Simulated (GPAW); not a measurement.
# BAs (F-43m) in GPAW: notebook

Aim: see how the results for BAs move with the level of theory and the settings. Levels: OLYP+D3(BJ), PBE. Tasks: equation of state, dielectric tensor.

Everything below comes from runs of GPAW 26.7.0. Logs are shortened: lines on timing, memory, paths and dates and some standing lists are left out, and cuts for length are marked. The log counts tension as positive stress, the text compression.

### 1 The crystal as given

It takes space group F-43m (No. 216, cubic). The conventional cell has a = 4.777 Å, b = 4.777 Å, c = 4.777 Å, α = 90.00°, β = 90.00°, γ = 90.00°. As (site symmetry -43m) has 4 B at 2.07 Å as nearest neighbours. B (site symmetry -43m) is surrounded by 4 As at 2.07 Å.

### 2 Equation of state, OLYP+D3(BJ)

run.py

```python
from ase.calculators.mixing import SumCalculator
from ase.eos import EquationOfState
from ase.io import Trajectory, read
from ase.units import GPa
from dftd3.ase import DFTD3
from gpaw import GPAW, PW, setup_paths

setup_paths.insert(0, '.')

atoms = read('BAs.xyz')

traj = Trajectory('eos.traj', 'w')
volumes, energies = [], []
for x in [0.94, 0.96, 0.98, 1.0, 1.02, 1.04, 1.06]:
    a = atoms.copy()
    a.set_cell(atoms.cell * x**(1 / 3), scale_atoms=True)
    calc = GPAW(mode=PW(800),
                xc='GGA_X_OPTX+GGA_C_LYP',
                kpts={'size': (8, 8, 8), 'gamma': True},
                occupations={'name': 'fermi-dirac', 'width': 0.05},
                nbands=11,
                convergence={'density': 1e-05, 'energy': 1e-05},
                eigensolver='davidson',
                maxiter=150,
                txt=f'eos-{x:.2f}.txt')
    a.calc = SumCalculator([calc, DFTD3(method='olyp', damping='d3bj')])
    energies.append(a.get_potential_energy())
    volumes.append(a.get_volume())
    p = -a.get_stress()[:3].mean() / GPa
    calc.write(f'eos-{x:.2f}.gpw')
    traj.write(a)
    print(f'{x:.2f} {volumes[-1]:10.4f} A^3 {energies[-1]:14.6f} eV {p:9.3f} GPa', flush=True)

v0, e0, B = EquationOfState(volumes, energies, eos='birchmurnaghan').fit()
print(f'V0 = {v0:.4f} A^3, E0 = {e0:.6f} eV, B0 = {B / GPa:.2f} GPa')
```

BAs.xyz

```xyz
2
Lattice="0.0000000000 2.3885000000 2.3885000000 2.3885000000 0.0000000000 2.3885000000 2.3885000000 2.3885000000 0.0000000000" Properties=species:S:1:pos:R:3 pbc="T T T"
As     3.5827500000      3.5827500000      3.5827500000
B      0.0000000000      0.0000000000      0.0000000000
```

Potentials or basis: PAW data sets generated in the run's folder for this functional, pw.

Launch:

```sh
$ gpaw-setup -f GGA_X_OPTX+GGA_C_LYP As B
$ OMP_NUM_THREADS=1 python run.py
```

The program printed:

```text
__  _  _
 | _ |_)|_||  |
 |__||  | ||/\| - 26.7.0

Input parameters:
  mode=PW(ecut=800.0),
  convergence={'density': 1e-05, 'energy': 1e-05},
  eigensolver=Davidson(niter=2),
  kpts=MonkhorstPack(size=(8, 8, 8), gamma=True),
  maxiter=150,
  nbands=11,
  occupations=Occupations(name='fermi-dirac', width=0.05),
  xc=XC(name='GGA_X_OPTX+GGA_C_LYP')

Diagonalizing LCAO Hamiltonian
Converting LCAO to pw mode

                  As

       B

Atoms  # Å, Bohr magnetons
|   | symbol |        x |        y |        z |    initial magnetic moments |
|---|--------|----------|----------|----------|-----------------------------|
| 0 |     As | 3.509612 | 3.509612 | 3.509612 | ( 0.0000,  0.0000,  0.0000) |
| 1 |      B | 0.000000 | 0.000000 | 0.000000 | ( 0.0000,  0.0000,  0.0000) |

Unit cell  # Å
| periodic |        x |        y |        z |  lengths |    angles |
|----------|----------|----------|----------|----------|-----------|
|      yes | 0.000000 | 2.339741 | 2.339741 | 3.308894 | 60.000000 |
|      yes | 2.339741 | 0.000000 | 2.339741 | 3.308894 | 60.000000 |
|      yes | 2.339741 | 2.339741 | 0.000000 | 3.308894 | 60.000000 |

Number of symmetries: 24
Symmetry operations  # r_c * U_cc + t_c -> r_c
|    | kind |            matrix            |
|----|------|------------------------------|
|  0 |  E   |  1, 0, 0,  0, 1, 0,  0, 0, 1 |
|  1 |  σ   |  1, 0, 0,  0, 0, 1,  0, 1, 0 |
|  2 |  σ   |  1, 0,-1,  0, 1,-1,  0, 0,-1 |
|  3 |  C3  |  1, 0,-1,  0, 0,-1,  0, 1,-1 |
|  4 |  C3  |  1,-1, 0,  0,-1, 1,  0,-1, 0 |
|  5 |  σ   |  1,-1, 0,  0,-1, 0,  0,-1, 1 |
|  6 |  σ   |  0, 1, 0,  1, 0, 0,  0, 0, 1 |
|  7 |  C3  |  0, 1, 0,  0, 0, 1,  1, 0, 0 |
|  8 |  C2  |  0, 1,-1,  1, 0,-1,  0, 0,-1 |
|  9 |  S4  |  0, 1,-1,  0, 0,-1,  1, 0,-1 |
| 10 |  C3  |  0, 0, 1,  1, 0, 0,  0, 1, 0 |
| 11 |  σ   |  0, 0, 1,  0, 1, 0,  1, 0, 0 |
| 12 |  S4  |  0, 0,-1,  1, 0,-1,  0, 1,-1 |
| 13 |  C3  |  0, 0,-1,  0, 1,-1,  1, 0,-1 |
| 14 |  S4  |  0,-1, 1,  1,-1, 0,  0,-1, 0 |
| 15 |  C2  |  0,-1, 1,  0,-1, 0,  1,-1, 0 |
| 16 |  C3  |  0,-1, 0,  1,-1, 0,  0,-1, 1 |
| 17 |  S4  |  0,-1, 0,  0,-1, 1,  1,-1, 0 |
| 18 |  S4  | -1, 1, 0, -1, 0, 1, -1, 0, 0 |
| 19 |  C3  | -1, 1, 0, -1, 0, 0, -1, 0, 1 |
| 20 |  C3  | -1, 0, 1, -1, 1, 0, -1, 0, 0 |
| 21 |  S4  | -1, 0, 1, -1, 0, 0, -1, 1, 0 |
| 22 |  σ   | -1, 0, 0, -1, 1, 0, -1, 0, 1 |
| 23 |  C2  | -1, 0, 0, -1, 0, 1, -1, 1, 0 |

BZ-sampling:
  Number of BZ points: 512
  Number of IBZ points: 29

  Monkhorst-Pack size: [8, 8, 8]
  Monkhorst-Pack shift: [0.0625, 0.0625, 0.0625]

K-points  # in reciprocal-cell coordinates
|     |                                coordinates |     weight |
|-----|--------------------------------------------|------------|
|   0 | (  0.00000000,   0.00000000,   0.00000000) | 0.00195312 |
|   1 | (  0.12500000,   0.12500000,   0.00000000) | 0.01171875 |
|   2 | (  0.12500000,   0.12500000,   0.12500000) | 0.01562500 |
|   3 | (  0.25000000,   0.12500000,   0.12500000) | 0.02343750 |
|   4 | (  0.25000000,   0.25000000,   0.00000000) | 0.01171875 |
|   5 | (  0.25000000,   0.25000000,   0.12500000) | 0.04687500 |
|   6 | (  0.25000000,   0.25000000,   0.25000000) | 0.01562500 |
|   7 | (  0.37500000,   0.25000000,  -0.37500000) | 0.04687500 |
|   8 | (  0.37500000,   0.25000000,   0.12500000) | 0.04687500 |
|   9 | (  0.37500000,   0.25000000,   0.25000000) | 0.04687500 |
| ... |                                            |            |
|  28 | (  0.50000000,   0.50000000,   0.50000000) | 0.00781250 |

Plane wave coefficients: 1363
Cutoff: 800.0 eV

Spin-components: 1 (collinear spins)
Bands:           11
Projectors:      10
Spin-degeneracy: 2
Datatype:        complex128

Parallelization:
  kpt:    1
  domain: 1
  band:   1

Density:
  Valence electrons: 8.0
  Components: 1
  Grid points: [24 24 24]
  Charge: 0.0  # |e|

Potential:
  Grid points: [24 24 24]

species:
  As:
    name:    Arsenic
    Z:       33.0
    valence: 5
    core:    28
    charge:  0.0  # [|e|]
    compensation charges:
      type: gauss
      rc: 0.33  # [Å]
      lmax: 2
    cutoffs:
      filter: 1.87  # [Å]
      core: 2.96  # [Å]
    projectors
    | kind |    occ | energy [eV] | rcut [Å] |
    |------|--------|-------------|----------|
    |   4s |  2.000 |     -14.308 |    1.058 |
    |   4p |  3.000 |      -5.028 |    1.058 |
    |    s |        |      12.904 |    1.058 |
    |    p |        |      22.184 |    1.058 |
    |    d |        |       0.000 |    1.058 |

    Using partial waves for As as LCAO basis

  B:
    name:    Boron
    Z:       5.0
    valence: 3
    core:    2
    charge:  0.0  # [|e|]
    compensation charges:
      type: gauss
      rc: 0.20  # [Å]
      lmax: 2
    cutoffs:
      filter: 1.14  # [Å]
      core: 1.38  # [Å]
    projectors
    | kind |    occ | energy [eV] | rcut [Å] |
    |------|--------|-------------|----------|
    |   2s |  2.000 |      -9.414 |    0.635 |
    |   2p |  1.000 |      -3.456 |    0.635 |
    |    s |        |      17.797 |    0.635 |
    |    p |        |      23.755 |    0.635 |
    |    d |        |       0.000 |    0.635 |

    Using partial waves for B as LCAO basis

Reference energy: -62199.748002  # eV

eigensolver:
  Davidson
  Converge bands: occupied
  niter=2

density mixing:
  MSR1-Mixer
  Pratt-step length: 0.05
  Maximum mixing coefficient: 0.75
  Old densities: 10
  SVD Regularization: 0.005
  Good broyden scale: 1.0
  Trust region scale: 1.0
  Backstep threshold: 4.0
  History deletion threshold: 6.0
  Fourier metric: weight=20.0, sigma=0.015

occupation numbers:
  Fermi-Dirac:
    width: 0.0500  # eV

poisson solver:
  ecut: 6400.0  # eV

xc functional:
  name: GGA_X_OPTX+GGA_C_LYP with 2 nearest neighbor stencil

convergence criteria:
- Maximum integral of absolute [dens]ity change: 1e-05 electrons / valence electron
- Maximum [total energy] change in last 3 cyles: 1e-05 eV / valence electron
- Maximum integral of absolute [eigenst]ate change: 4e-08 eV^2 / valence electron
maximum number of iterations: 150

SCF iterations
|iter     | |      energy | eigst |  dens |
|---------|-|-------------|-------|-------|
|iter:   1| |  -10.784312 | -0.27 |       |
|iter:   2| |  -10.663038 | -2.16 | -0.71 |
|iter:   3| |  -10.192123 | -1.62 | -0.75 |
|iter:   4| |  -10.199431 | -2.91 | -1.47 |
|iter:   5| |  -10.202507 | -3.52 | -1.88 |
|iter:   6| |  -10.202747 | -4.73 | -2.63 |
|iter:   7| |  -10.202764 | -5.98 | -3.26 |
|iter:   8| |  -10.202767c| -6.88 | -3.76 |
|iter:   9| |  -10.202767c| -8.37c| -4.70 |
|iter:  10| |  -10.202767c| -9.15c| -5.15c|

Converged in 10 steps
Energy contributions relative to reference atoms: (reference = -62199.748002)

Energy contributions:
  Kinetic:          26.640914
  Coulomb:         -22.813148
  Zero:             -0.026393
  External:          0.000000
  Xc:              -14.004140
  Entropy:          -0.000000
  Spinorbit:         0.000000
  ----------------------------
  Free energy:     -10.202767
  Extrapolated:    -10.202767

dipole moment: (-3.049271, -3.049271, -3.049271)  # |e|*Ang

Fermi level: 9.529
Eigenvalues  # (at kpt = [0.000, 0.000, 0.000])
| band index |      eig [eV] | occ [0-2] |
|------------|---------------|-----------|
|          0 |        -7.037 |     2.000 |
|          1 |         8.928 |     2.000 |
|          2 |         8.928 |     2.000 |
|          3 |         8.928 |     2.000 |
|          4 |        12.301 |     0.000 |
|          5 |        12.301 |     0.000 |
|          6 |        12.301 |     0.000 |
|          7 |        14.521 |     0.000 |
|          8 |        19.318 |     0.000 |
|          9 |        23.346 |     0.000 |
|         10 |        23.662 |     0.000 |

Gap: 1.238 eV
Transition (v -> c):
  (s=0, k=0, n=3, [0.00, 0.00, 0.00]) -> (s=0, k=12, n=4, [0.38, 0.38, 0.00])
Direct/indirect transitions are different
Direct gap: 3.374 eV
Transition at: (s=0, k=0, n=3, [0.00, 0.00, 0.00])

Stress tensor  # eV/Ang^3
|         x |         y |         z |
|-----------|-----------|-----------|
| -0.080885 | -0.000000 |  0.000000 |
| -0.000000 | -0.080885 |  0.000000 |
|  0.000000 |  0.000000 | -0.080885 |

# Writing to eos-0.94.gpw (mode='')
```

Wall time 57 s (1 thread of Arm Neoverse V2, shared host); peak memory 0.25 GiB.

What came out:

```
Equilibrium volume : 12.71 Å³/atom (rough: see the caveat)
Bulk modulus       : 160 GPa (rough)
```

Energy against volume, from the lowest point:
```csv
volume (Å³/atom),energy (meV/atom)
12.809,0.00
13.081,4.85
13.354,14.68
13.626,28.95
13.899,47.18
14.171,68.93
14.444,93.79
```

Caveat: the minimum lies near or beyond the end of the volumes run.

### 3 Dielectric tensor, PBE

This run uses another cell than the first one, of 12.81 Å³/atom, 0.940 times its volume.

run.py

```python
import numpy as np
from ase import Atoms
from ase.dft.bandgap import bandgap
from ase.io import write
from gpaw import GPAW, PW
from gpaw.response.df import DielectricFunction

atoms = Atoms(['As', 'B'],
              cell=[[0.0, 2.3397414207, 2.3397414207],
                    [2.3397414207, 0.0, 2.3397414207],
                    [2.3397414207, 2.3397414207, 0.0]],
              scaled_positions=[[0.75, 0.75, 0.75],
                                [0.0, 0.0, 0.0]],
              pbc=True)

calc = GPAW(mode=PW(600),
            xc='PBE',
            kpts={'size': (8, 8, 8), 'gamma': True},
            occupations={'name': 'fermi-dirac', 'width': 0.001},
            nbands=11,
            convergence={'density': 1e-06},
            maxiter=150,
            txt='gpaw.txt')
atoms.calc = calc
energy = atoms.get_potential_energy()
calc.write('gs.gpw')
write('result.traj', atoms)
print(f'Energy: {energy:.6f} eV')
print('Fermi level:', round(calc.get_fermi_level(), 4), 'eV')
print(f'Gap: {bandgap(calc)[0]:.4f} eV, direct: {bandgap(calc, direct=True)[0]:.4f} eV')

for size in [(24, 24, 24)]:
    name = 'x'.join(str(n) for n in size)
    dense = calc.fixed_density(kpts={'size': size, 'gamma': True},
                               nbands=30, convergence={'bands': 24, 'eigenstates': 1e-7},
                               update_fermi_level=True, txt=f'dense-{name}.txt')
    dense.write(f'{name}.gpw', mode='all')
    df = DielectricFunction(f'{name}.gpw', frequencies=np.array([0.0]), hilbert=False, eta=0.001,
                            ecut=80, nbands=24, intraband=False, txt=f'df-{name}.txt')
    for xc in ['RPA']:
        for direction in ['x', 'y', 'z', [0, 1, 1], [1, 0, 1], [1, 1, 0]]:
            e0, e = df.get_macroscopic_dielectric_constant(xc=xc, direction=direction)
            print(f'{name} {xc} {direction}: {e0:.4f} without, {e:.4f} with local fields')
```

Potentials or basis: GPAW PAW data sets (gpaw-data 1.2.1), pw.

Launch:

```sh
$ OMP_NUM_THREADS=1 python run.py
```

gpaw.txt:

```text
__  _  _
 | _ |_)|_||  |
 |__||  | ||/\| - 26.7.0

Input parameters:
  mode=PW(ecut=600.0),
  convergence={'density': 1e-06},
  kpts=MonkhorstPack(size=(8, 8, 8), gamma=True),
  maxiter=150,
  nbands=11,
  occupations=Occupations(name='fermi-dirac', width=0.001),
  xc=XC(name='PBE')

Diagonalizing LCAO Hamiltonian
Converting LCAO to pw mode

                  As

       B

Atoms  # Å, Bohr magnetons
|   | symbol |        x |        y |        z |    initial magnetic moments |
|---|--------|----------|----------|----------|-----------------------------|
| 0 |     As | 3.509612 | 3.509612 | 3.509612 | ( 0.0000,  0.0000,  0.0000) |
| 1 |      B | 0.000000 | 0.000000 | 0.000000 | ( 0.0000,  0.0000,  0.0000) |

Unit cell  # Å
| periodic |        x |        y |        z |  lengths |    angles |
|----------|----------|----------|----------|----------|-----------|
|      yes | 0.000000 | 2.339741 | 2.339741 | 3.308894 | 60.000000 |
|      yes | 2.339741 | 0.000000 | 2.339741 | 3.308894 | 60.000000 |
|      yes | 2.339741 | 2.339741 | 0.000000 | 3.308894 | 60.000000 |

Number of symmetries: 24
Symmetry operations  # r_c * U_cc + t_c -> r_c
|    | kind |            matrix            |
|----|------|------------------------------|
|  0 |  E   |  1, 0, 0,  0, 1, 0,  0, 0, 1 |
|  1 |  σ   |  1, 0, 0,  0, 0, 1,  0, 1, 0 |
|  2 |  σ   |  1, 0,-1,  0, 1,-1,  0, 0,-1 |
|  3 |  C3  |  1, 0,-1,  0, 0,-1,  0, 1,-1 |
|  4 |  C3  |  1,-1, 0,  0,-1, 1,  0,-1, 0 |
|  5 |  σ   |  1,-1, 0,  0,-1, 0,  0,-1, 1 |
|  6 |  σ   |  0, 1, 0,  1, 0, 0,  0, 0, 1 |
|  7 |  C3  |  0, 1, 0,  0, 0, 1,  1, 0, 0 |
|  8 |  C2  |  0, 1,-1,  1, 0,-1,  0, 0,-1 |
|  9 |  S4  |  0, 1,-1,  0, 0,-1,  1, 0,-1 |
| 10 |  C3  |  0, 0, 1,  1, 0, 0,  0, 1, 0 |
| 11 |  σ   |  0, 0, 1,  0, 1, 0,  1, 0, 0 |
| 12 |  S4  |  0, 0,-1,  1, 0,-1,  0, 1,-1 |
| 13 |  C3  |  0, 0,-1,  0, 1,-1,  1, 0,-1 |
| 14 |  S4  |  0,-1, 1,  1,-1, 0,  0,-1, 0 |
| 15 |  C2  |  0,-1, 1,  0,-1, 0,  1,-1, 0 |
| 16 |  C3  |  0,-1, 0,  1,-1, 0,  0,-1, 1 |
| 17 |  S4  |  0,-1, 0,  0,-1, 1,  1,-1, 0 |
| 18 |  S4  | -1, 1, 0, -1, 0, 1, -1, 0, 0 |
| 19 |  C3  | -1, 1, 0, -1, 0, 0, -1, 0, 1 |
| 20 |  C3  | -1, 0, 1, -1, 1, 0, -1, 0, 0 |
| 21 |  S4  | -1, 0, 1, -1, 0, 0, -1, 1, 0 |
| 22 |  σ   | -1, 0, 0, -1, 1, 0, -1, 0, 1 |
| 23 |  C2  | -1, 0, 0, -1, 0, 1, -1, 1, 0 |

BZ-sampling:
  Number of BZ points: 512
  Number of IBZ points: 29

  Monkhorst-Pack size: [8, 8, 8]
  Monkhorst-Pack shift: [0.0625, 0.0625, 0.0625]

K-points  # in reciprocal-cell coordinates
|     |                                coordinates |     weight |
[... 62 lines left out ...]
  B:
    name:    Boron
    Z:       5.0
    valence: 3
    core:    2
    charge:  0.0  # [|e|]
    compensation charges:
      type: gauss
      rc: 0.20  # [Å]
      lmax: 2
    cutoffs:
      filter: 1.14  # [Å]
      core: 1.38  # [Å]
    projectors
    | kind |    occ | energy [eV] | rcut [Å] |
    |------|--------|-------------|----------|
    |   2s |  2.000 |      -9.443 |    0.635 |
    |   2p |  1.000 |      -3.606 |    0.635 |
    |    s |        |      17.768 |    0.635 |
    |    p |        |      23.605 |    0.635 |
    |    d |        |       0.000 |    0.635 |

    Using partial waves for B as LCAO basis

Reference energy: -62172.463167  # eV

eigensolver:
  PPCG
  Converge bands: occupied
  niter=2

density mixing:
  MSR1-Mixer
  Pratt-step length: 0.05
  Maximum mixing coefficient: 0.75
  Old densities: 10
  SVD Regularization: 0.005
  Good broyden scale: 1.0
  Trust region scale: 1.0
  Backstep threshold: 4.0
  History deletion threshold: 6.0
  Fourier metric: weight=20.0, sigma=0.015

occupation numbers:
  Fermi-Dirac:
    width: 0.0010  # eV

poisson solver:
  ecut: 4800.0  # eV

xc functional:
  name: PBE with 2 nearest neighbor stencil

convergence criteria:
- Maximum integral of absolute [dens]ity change: 1e-06 electrons / valence electron
- Maximum [total energy] change in last 3 cyles: 0.0005 eV / valence electron
- Maximum integral of absolute [eigenst]ate change: 4e-08 eV^2 / valence electron
maximum number of iterations: 150

SCF iterations
|iter     | |      energy | eigst |  dens |
|---------|-|-------------|-------|-------|
|iter:   1| |  -12.001369 | -0.26 |       |
|iter:   2| |  -11.863667 | -2.30 | -0.70 |
|iter:   3| |  -11.313572 | -1.68 | -0.74 |
|iter:   4| |  -11.310267 | -3.08 | -1.44 |
|iter:   5| |  -11.310899c| -3.95 | -1.88 |
|iter:   6| |  -11.310943c| -5.69 | -2.63 |
|iter:   7| |  -11.310943c| -7.53c| -3.63 |
|iter:   8| |  -11.310943c| -8.60c| -4.15 |
|iter:   9| |  -11.310943c| -9.52c| -5.41 |
|iter:  10| |  -11.310943c| -9.94c| -5.85 |
|iter:  11| |  -11.310943c|-11.49c| -7.05c|

Converged in 11 steps
Energy contributions relative to reference atoms: (reference = -62172.463167)

Energy contributions:
  Kinetic:          27.411926
  Coulomb:         -23.653877
  Zero:             -0.011331
  External:          0.000000
  Xc:              -15.057662
  Entropy:          -0.000000
  Spinorbit:         0.000000
  ----------------------------
  Free energy:     -11.310943
  Extrapolated:    -11.310943

dipole moment: (-3.021435, -3.021435, -3.021435)  # |e|*Ang

Fermi level: 9.415
Eigenvalues  # (at kpt = [0.000, 0.000, 0.000])
| band index |      eig [eV] | occ [0-2] |
|------------|---------------|-----------|
|          0 |        -7.178 |     2.000 |
|          1 |         8.794 |     2.000 |
|          2 |         8.794 |     2.000 |
|          3 |         8.794 |     2.000 |
|          4 |        12.171 |     0.000 |
|          5 |        12.171 |     0.000 |
|          6 |        12.171 |     0.000 |
|          7 |        14.334 |     0.000 |
|          8 |        18.763 |     0.000 |
|          9 |        22.145 |     0.000 |
|         10 |        22.147 |     0.000 |

Gap: 1.137 eV
Transition (v -> c):
  (s=0, k=0, n=3, [0.00, 0.00, 0.00]) -> (s=0, k=12, n=4, [0.38, 0.38, 0.00])
Direct/indirect transitions are different
Direct gap: 3.376 eV
Transition at: (s=0, k=0, n=3, [0.00, 0.00, 0.00])
# Writing to gs.gpw (mode='')
```

stdout:

```text
Energy: -11.310943 eV
Fermi level: 9.415 eV
Gap: 1.1365 eV, direct: 3.3763 eV
24x24x24 RPA x: 9.7564 without, 8.9872 with local fields
24x24x24 RPA y: 9.7564 without, 8.9872 with local fields
24x24x24 RPA z: 9.7564 without, 8.9872 with local fields
24x24x24 RPA [0, 1, 1]: 9.7564 without, 8.9872 with local fields
24x24x24 RPA [1, 0, 1]: 9.7564 without, 8.9872 with local fields
24x24x24 RPA [1, 1, 0]: 9.7564 without, 8.9872 with local fields
```

It took 5.7 min on 1 thread of Intel Xeon at 2.50GHz (Skylake/Cascade Lake), shared host; peak memory 0.52 GiB.

What came out:

* Free energy: -11.3109 eV
* Band gap on the k mesh: 1.14 eV, indirect (least direct gap 3.38 eV)
* Electronic dielectric tensor (diagonal): 8.99

Electronic dielectric tensor:
```
8.99 0.00 0.00
0.00 8.99 0.00
0.00 0.00 8.99
```

Caveat: the long-wavelength limit can be off by a per cent or two. A k mesh can miss the band edges.

(Continued in part 2 of 2.)
